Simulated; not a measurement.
The following input was run with an electronic-structure code.

```yaml
crystal:
  lattice:
    - [-3.1875125144, 3.1875125144, 2.5605321953]
    - [3.1875125144, -3.1875125144, 2.5605321953]
    - [3.1875125144, 3.1875125144, -2.5605321953]
  atoms:
    - { symbol: Zr, position: [0.1626908947, 0.6626908947, 0.8253817893] }
    - { symbol: Zr, position: [0.6626908947, 0.8373091053, 0.5] }
    - { symbol: Zr, position: [0.8373091053, 0.3373091053, 0.1746182107] }
    - { symbol: Zr, position: [0.3373091053, 0.1626908947, 0.5] }
    - { symbol: Ni, position: [0.75, 0.75, 0.0] }
    - { symbol: Ni, position: [0.25, 0.25, 0.0] }
basis:
  ecutwfc: 420
kpoints:
  mp_grid: { grid: [10, 10, 10] }
hamiltonian:
  xc: pbe
scf:
  occupations: { method: gaussian, width: 0.1 }
output:
  forces: true
  stress: true
  eigenvalues: true
relax:
  adjacent_minimum: "off"
  f_tol: 0.01
  max_steps: 30
  cell: { stress_tol: 0.1, fix: [volume] }
```

Run as
```bash
dft run input.yaml --threads 1 --pin off --max-ram 2560MiB --backend cpu --events-out ev --progress --plain --runs-dir out
```

Computed with DFT PBE, scalar-relativistic, plane waves, PAW.

From the run's log, abridged:

```
Pseudopotentials: kind: paw
Pseudopotential: Zr, paw, valence charge 12, recommended cutoff 420 eV (normal)
Pseudopotential: Ni, paw, valence charge 18, recommended cutoff 420 eV (normal)
Functional definition: PBE
Crystal: 6 atoms, lattice volume = 104.062 Å³
Basis set: ecut = 420 eV, 2041 PW (Γ), exchange–correlation on 72×72×72 points (8 copies of the dense FFT grid, shifted against one another)
Bands: 51, of which v1, the nominal top of the filled ones, is band 42 counted from 1 (41 counted from 0)
Symmetry: 16 space group operations
Space group: I4/mcm (ITA 140), of the structure as read, at distance tolerance 4.7e-5 Å
k-points: 102 of 1000
Initial density: superposition of atomic densities (neutral atoms: chi_scale 0, normalization atom), corrected by the library's trained network
Initial wavefunctions: pseudopotential atomic-orbital guess
Functional: x = pbe(κ = 0.804, μ = 0.21951497), c = pbe(β = 0.06672455)
SCF iter   1: F=—  HF=-28416.659693 eV  |F-HF|=—  |Δ(HF+E_count)|=         —  Δρ=5.03e-3  dr2=1.90e-2  ethr=1.77e-3  ⟨swp⟩=4.7  Hψ=16650  notcnv=0
SCF iter   2: F=—  HF=-28416.659476 eV  |F-HF|=—  |Δ(HF+E_count)|=   2.17e-4  Δρ=2.79e-3  dr2=8.35e-3  ethr=2.26e-5  ⟨swp⟩=2.0  Hψ=8642  notcnv=0
SCF iter   3: F=—  HF=-28416.659058 eV  |F-HF|=—  |Δ(HF+E_count)|=   4.18e-4  Δρ=1.16e-3  dr2=1.14e-3  ethr=9.94e-6  ⟨swp⟩=1.3  Hψ=5038  notcnv=0
SCF iter   4: F=—  HF=-28416.658884 eV  |F-HF|=—  |Δ(HF+E_count)|=   1.74e-4  Δρ=1.77e-4  dr2=4.70e-5  ethr=1.36e-6  ⟨swp⟩=2.0  Hψ=6792  notcnv=0
SCF iter   5: F=—  HF=-28416.658875 eV  |F-HF|=—  |Δ(HF+E_count)|=   8.88e-6  Δρ=1.00e-4  dr2=6.65e-6  ethr=5.60e-8  ⟨swp⟩=2.0  Hψ=7661  notcnv=0
SCF iter   6: F=-28416.658875 eV  HF=-28416.658875 eV  |F-HF|=3.12e-8  |Δ(HF+E_count)|=   5.22e-7  Δρ=1.03e-5  dr2=7.34e-8  ethr=1.19e-10  ⟨swp⟩=7.8  Hψ=22850  notcnv=0
SCF 1 converged in 6 iterations: F = -28416.658875 eV  dr2 = 7.34e-8
relax step   1: F+E_penalty+E_count = -28416.65887487 eV  Δ(F+E_penalty+E_count) = +0.000e0 eV  max|allowed force component| = 3.920e-2 eV/Å  Δτ_max = 0.0000 Å  P = +8.369 GPa  Ω = 104.062 Å³  fix = [volume]  reactions: volume +8.369 GPa (6 SCF iters, dr2 threshold 1.00e-7 eV, accepted)
Initial density: handed on by an earlier stage of this run
Initial wavefunctions: those handed on with the density
SCF iter   1: F=—  HF=-28416.658987 eV  |F-HF|=—  |Δ(HF+E_count)|=         —  Δρ=2.25e-3  dr2=1.24e-2  ethr=1.48e-5  ⟨swp⟩=1.9  Hψ=19759  notcnv=0
SCF iter   2: F=—  HF=-28416.657823 eV  |F-HF|=—  |Δ(HF+E_count)|=   1.16e-3  Δρ=1.26e-3  dr2=4.75e-3  ethr=1.48e-5  ⟨swp⟩=1.0  Hψ=5202  notcnv=0
SCF iter   3: F=—  HF=-28416.656953 eV  |F-HF|=—  |Δ(HF+E_count)|=   8.70e-4  Δρ=3.26e-4  dr2=1.28e-4  ethr=5.66e-6  ⟨swp⟩=2.0  Hψ=6344  notcnv=0
SCF iter   4: F=—  HF=-28416.656938 eV  |F-HF|=—  |Δ(HF+E_count)|=   1.48e-5  Δρ=7.33e-5  dr2=3.30e-6  ethr=1.52e-7  ⟨swp⟩=1.7  Hψ=5919  notcnv=0
SCF iter   5: F=-28416.656937 eV  HF=-28416.656937 eV  |F-HF|=3.87e-8  |Δ(HF+E_count)|=   5.39e-7  Δρ=1.10e-5  dr2=1.04e-7  ethr=3.93e-9  ⟨swp⟩=2.0  Hψ=7920  notcnv=0
SCF iter   6: F=-28416.656937 eV  HF=-28416.656937 eV  |F-HF|=1.11e-8  |Δ(HF+E_count)|=   1.18e-8  Δρ=4.13e-6  dr2=2.06e-8  ethr=1.24e-10  ⟨swp⟩=2.5  Hψ=17252  notcnv=0
SCF 2 converged in 6 iterations: F = -28416.656937 eV  dr2 = 2.06e-8
relax step   2: F+E_penalty+E_count = -28416.65693738 eV  Δ(F+E_penalty+E_count) = +1.937e-3 eV  max|allowed force component| = 9.429e-2 eV/Å  Δτ_max = 0.0168 Å  P = +8.178 GPa  Ω = 104.062 Å³  energy of the carried Pulay correction = -3.638e-18 eV  fix = [volume]  (6 SCF iters, dr2 threshold 1.92e-7 eV, rejected (line search))
SCF iter   1: F=—  HF=-28416.660860 eV  |F-HF|=—  |Δ(HF+E_count)|=         —  Δρ=1.49e-3  dr2=5.59e-3  ethr=6.98e-6  ⟨swp⟩=1.8  Hψ=18459  notcnv=0
SCF iter   2: F=—  HF=-28416.660298 eV  |F-HF|=—  |Δ(HF+E_count)|=   5.61e-4  Δρ=8.44e-4  dr2=2.18e-3  ethr=6.66e-6  ⟨swp⟩=1.0  Hψ=5202  notcnv=0
SCF iter   3: F=—  HF=-28416.659888 eV  |F-HF|=—  |Δ(HF+E_count)|=   4.10e-4  Δρ=1.99e-4  dr2=4.75e-5  ethr=2.59e-6  ⟨swp⟩=2.0  Hψ=6601  notcnv=0
SCF iter   4: F=—  HF=-28416.659876 eV  |F-HF|=—  |Δ(HF+E_count)|=   1.23e-5  Δρ=4.92e-5  dr2=1.50e-6  ethr=5.66e-8  ⟨swp⟩=1.4  Hψ=5504  notcnv=0
SCF iter   5: F=—  HF=-28416.659884 eV  |F-HF|=—  |Δ(HF+E_count)|=   8.03e-6  Δρ=7.08e-6  dr2=5.66e-8  ethr=1.79e-9  ⟨swp⟩=2.0  Hψ=7100  notcnv=0
SCF iter   6: F=—  HF=-28416.659884 eV  |F-HF|=—  |Δ(HF+E_count)|=   1.02e-8  Δρ=2.75e-6  dr2=9.01e-9  ethr=6.74e-11  ⟨swp⟩=2.0  Hψ=7904  notcnv=0
SCF iter   7: F=—  HF=-28416.659884 eV  |F-HF|=—  |Δ(HF+E_count)|=  9.93e-10  Δρ=1.36e-6  dr2=1.62e-9  ethr=1.07e-11  ⟨swp⟩=2.0  Hψ=6914  notcnv=0
SCF iter   8: F=-28416.659884 eV  HF=-28416.659884 eV  |F-HF|=1.09e-11  |Δ(HF+E_count)|=  8.37e-11  Δρ=2.01e-7  dr2=3.03e-11  ethr=1.00e-12  ⟨swp⟩=3.0  Hψ=20051  notcnv=0
SCF 3 converged in 8 iterations: F = -28416.659884 eV  dr2 = 3.03e-11
relax step   3: F+E_penalty+E_count = -28416.65988399 eV  Δ(F+E_penalty+E_count) = -1.009e-3 eV  max|allowed force component| = 4.021e-3 eV/Å  Δτ_max = 0.0049 Å  P = +8.297 GPa  Ω = 104.062 Å³  energy of the carried Pulay correction = -3.638e-18 eV  fix = [volume]  reactions: volume +8.297 GPa (8 SCF iters, accepted)
SCF iter   1: F=—  HF=-28416.659996 eV  |F-HF|=—  |Δ(HF+E_count)|=         —  Δρ=2.30e-4  dr2=9.43e-5  ethr=1.13e-7  ⟨swp⟩=2.0  Hψ=22404  notcnv=0
SCF iter   2: F=—  HF=-28416.659985 eV  |F-HF|=—  |Δ(HF+E_count)|=   1.09e-5  Δρ=1.20e-4  dr2=3.26e-5  ethr=1.12e-7  ⟨swp⟩=1.0  Hψ=5202  notcnv=0
SCF iter   3: F=—  HF=-28416.659981 eV  |F-HF|=—  |Δ(HF+E_count)|=   3.36e-6  Δρ=4.54e-5  dr2=2.32e-6  ethr=3.88e-8  ⟨swp⟩=2.0  Hψ=5702  notcnv=0
SCF iter   4: F=—  HF=-28416.659981 eV  |F-HF|=—  |Δ(HF+E_count)|=   3.29e-7  Δρ=1.19e-5  dr2=9.08e-8  ethr=2.76e-9  ⟨swp⟩=2.0  Hψ=6360  notcnv=0
SCF iter   5: F=-28416.659981 eV  HF=-28416.659981 eV  |F-HF|=3.12e-9  |Δ(HF+E_count)|=   1.41e-8  Δρ=2.07e-6  dr2=4.95e-9  ethr=1.08e-10  ⟨swp⟩=2.0  Hψ=9032  notcnv=0
SCF iter   6: F=-28416.659981 eV  HF=-28416.659981 eV  |F-HF|=5.82e-11  |Δ(HF+E_count)|=  5.49e-10  Δρ=6.86e-7  dr2=3.03e-10  ethr=5.89e-12  ⟨swp⟩=2.0  Hψ=15171  notcnv=0
SCF 4 converged in 6 iterations: F = -28416.659981 eV  dr2 = 3.03e-10
relax step   4: F+E_penalty+E_count = -28416.65998105 eV  Δ(F+E_penalty+E_count) = -9.705e-5 eV  max|allowed force component| = 3.797e-4 eV/Å  Δτ_max = 0.0010 Å  P = +8.276 GPa  Ω = 104.062 Å³  energy of the carried Pulay correction = -1.091e-17 eV  fix = [volume]  reactions: volume +8.276 GPa (6 SCF iters, dr2 threshold 4.33e-8 eV, accepted)
Initial wavefunctions: pseudopotential atomic-orbital guess (no wavefunctions were taken with the density)
SCF iter   1: F=—  HF=-28416.659983 eV  |F-HF|=—  |Δ(HF+E_count)|=         —  Δρ=4.41e-6  dr2=2.57e-9  ethr=4.56e-7  ⟨swp⟩=3.0  Hψ=27594  notcnv=0
SCF iter   2: F=—  HF=-28416.659982 eV  |F-HF|=—  |Δ(HF+E_count)|=   1.21e-6  Δρ=2.39e-6  dr2=1.01e-9  ethr=3.06e-12  ⟨swp⟩=3.6  Hψ=14590  notcnv=0
SCF iter   3: F=-28416.659982 eV  HF=-28416.659982 eV  |F-HF|=7.28e-12  |Δ(HF+E_count)|=   1.92e-9  Δρ=3.15e-7  dr2=2.73e-11  ethr=1.20e-12  ⟨swp⟩=2.0  Hψ=8142  notcnv=0
SCF iter   4: F=-28416.659982 eV  HF=-28416.659982 eV  |F-HF|=0.00e0  |Δ(HF+E_count)|=  7.28e-12  Δρ=1.28e-7  dr2=1.12e-11  ethr=1.00e-12  ⟨swp⟩=1.0  Hψ=5202  notcnv=0
SCF iter   5: F=-28416.659982 eV  HF=-28416.659982 eV  |F-HF|=1.09e-11  |Δ(HF+E_count)|=  1.46e-11  Δρ=3.38e-8  dr2=6.43e-13  ethr=1.00e-12  ⟨swp⟩=1.0  Hψ=5202  notcnv=0
SCF iter   6: F=-28416.659982 eV  HF=-28416.659982 eV  |F-HF|=0.00e0  |Δ(HF+E_count)|=  1.46e-11  Δρ=9.58e-9  dr2=8.15e-14  ethr=1.00e-12  ⟨swp⟩=1.0  Hψ=5202  notcnv=0
SCF iter   7: F=-28416.659982 eV  HF=-28416.659982 eV  |F-HF|=0.00e0  |Δ(HF+E_count)|=    0.00e0  Δρ=4.87e-9  dr2=1.30e-14  ethr=1.00e-12  ⟨swp⟩=2.0  Hψ=11082  notcnv=0
SCF 5 converged in 7 iterations: F = -28416.659982 eV  dr2 = 1.30e-14
SCF converged after 7 iterations
Free energy (F): -28416.659982 eV
Harris-Foulkes:  -28416.659982 eV  (|F-HF|=0.00e0)
Internal energy: -28416.630034 eV  (E = F + TS)
E sigma→0 (E₀):  -28416.645008 eV
Entropy (-TS):   -0.029948 eV (-4.991 meV/atom)
Fermi energy:    16.361919 eV
--- Per-component energies (eV) ---
  E_band       = -902.695714
  E_kinetic    = 1911.722301
  E_local      = -11366.339243  (includes V_loc(G=0)·N_el)
  E_nonlocal   = 1587.552670
  E_hartree    = 4662.105099
  E_xc         = -822.142401
  E_vxc        = -990.380476  (∫ρ·V_xc dr)
  E_paw        = -15073.919709  (= ΣΔE_a)
  E_vpaw       = -1369.462279  (= ΣTr[D̂ρ^β])
  E_aug_tail   = 0.001102  (compensation charges beyond the density's cutoff)
  E_ewald      = -9315.609852
  E_smearing   = -0.029948  (= −TS)
--- Forces (eV/Å), atoms counted from 1 ---
  atom   1  Zr     0.00037625     0.00037625     0.00000000
  atom   2  Zr    -0.00037625     0.00037625     0.00000000
  atom   3  Zr    -0.00037625    -0.00037625     0.00000000
  atom   4  Zr     0.00037625    -0.00037625     0.00000000
  atom   5  Ni     0.00000000     0.00000000     0.00000000
  atom   6  Ni     0.00000000     0.00000000     0.00000000
--- Stress (GPa, compression-positive) ---
        8.279930       0.000000       0.000000
        0.000000       8.279930       0.000000
        0.000000       0.000000       8.267449
  P = ⅓ Tr σ = 8.2758 GPa (82.758 kbar)
--- Band table (eV; the first three rows and the last of 102) ---
  k-point 0: bands = ["-87.0835", "-87.0755", "-47.5430", "-47.4635", "-47.4635", "-47.4551", "-47.4551", "-47.4548", "-31.9863", "-31.8644", "-31.7589", "-31.7589", "-10.3779", "-10.2891", "-10.2399", "-10.2399", "-10.1121", "-10.1121", "-9.9059", "-9.8954", "-9.8128", "-9.5232", "-9.5232", "-9.4734", "9.6608", "12.4734", "12.7348", "13.0205", "13.0205", "13.7511", "14.0348", "14.1022", "14.1090", "14.8051", "14.8051", "14.9426", "15.3634", "15.3634", "15.4656", "16.1731", "16.1731", "16.3947", "16.5207", "16.7644", "16.7644", "17.0235", "18.2856", "18.2967", "18.3059", "18.6874", "18.6874"]
  k-point 1: bands = ["-87.0835", "-87.0755", "-47.5430", "-47.4635", "-47.4635", "-47.4551", "-47.4551", "-47.4548", "-31.9824", "-31.8645", "-31.7628", "-31.7589", "-10.3671", "-10.3059", "-10.2590", "-10.2406", "-10.1098", "-10.0849", "-9.8987", "-9.8702", "-9.8225", "-9.5470", "-9.5232", "-9.4784", "9.7605", "12.5302", "12.6683", "13.0618", "13.0626", "13.6935", "14.0108", "14.0274", "14.0838", "14.8086", "14.8328", "14.8760", "15.3667", "15.4224", "15.4517", "16.0983", "16.1196", "16.4028", "16.4416", "16.7829", "16.7872", "17.0417", "18.3160", "18.3852", "18.3878", "18.6259", "18.6514"]
  k-point 2: bands = ["-87.0835", "-87.0755", "-47.5430", "-47.4636", "-47.4635", "-47.4551", "-47.4551", "-47.4548", "-31.9713", "-31.8646", "-31.7737", "-31.7588", "-10.3394", "-10.3285", "-10.3008", "-10.2426", "-10.1010", "-10.0331", "-9.8875", "-9.8422", "-9.8106", "-9.6113", "-9.5242", "-9.4939", "10.0462", "12.5604", "12.6891", "13.1057", "13.1739", "13.5528", "13.7995", "14.0123", "14.0533", "14.6972", "14.8178", "14.8750", "15.1744", "15.4198", "15.5132", "15.9637", "16.1196", "16.2353", "16.4767", "16.7991", "16.8582", "17.0377", "18.3741", "18.5025", "18.5640", "18.6395", "18.6512"]
  k-point 101: bands = ["-87.0835", "-87.0755", "-47.5431", "-47.4637", "-47.4637", "-47.4551", "-47.4551", "-47.4548", "-31.8586", "-31.8586", "-31.8369", "-31.8142", "-10.5706", "-10.3814", "-10.2356", "-10.0476", "-9.9814", "-9.9814", "-9.9307", "-9.7376", "-9.7260", "-9.7260", "-9.6128", "-9.6128", "12.0803", "13.0017", "13.0017", "13.0282", "13.2102", "13.7225", "13.8821", "13.8821", "13.9010", "13.9044", "14.0628", "14.1052", "14.7679", "14.7679", "15.6011", "15.6835", "15.6835", "16.1433", "16.3507", "17.2245", "17.7059", "17.7312", "17.7312", "18.0178", "18.9032", "19.2715", "19.5368"]
--- Relaxed structure (4 steps of the walk, 3 accepted, 1 SCFs on fresh bases) ---
  F+E_penalty+E_count = -28416.65998170 eV   max|allowed force component| = 3.762e-4 eV/Å   (the final SCF, on the basis selected at the relaxed cell)
  cell:  # Å, volume = 104.0624 Å³
    - [-3.19281681, 3.19281681, 2.55203151]
    - [3.19281681, -3.19281681, 2.55203151]
    - [3.19281681, 3.19281681, -2.55203151]
  atoms:
    - { symbol: Zr, position: [0.16203633, 0.66203633, 0.82407267] }
    - { symbol: Zr, position: [0.66203633, 0.83796366, 0.5] }
    - { symbol: Zr, position: [0.83796366, 0.33796366, 0.17592732] }
    - { symbol: Zr, position: [0.33796366, 0.16203633, 0.5] }
    - { symbol: Ni, position: [0.74999999, 0.74999999, 0.0] }
    - { symbol: Ni, position: [0.24999999, 0.24999999, 0.0] }
```

The relaxation met its thresholds.

Spin polarisation was left out, and a magnetic state may lie lower.

Cost: the PBE fixed-volume relaxation behind this (6 atoms in its input) took 1.9 min of wall time on one thread (processor not recorded). The program was a development build.
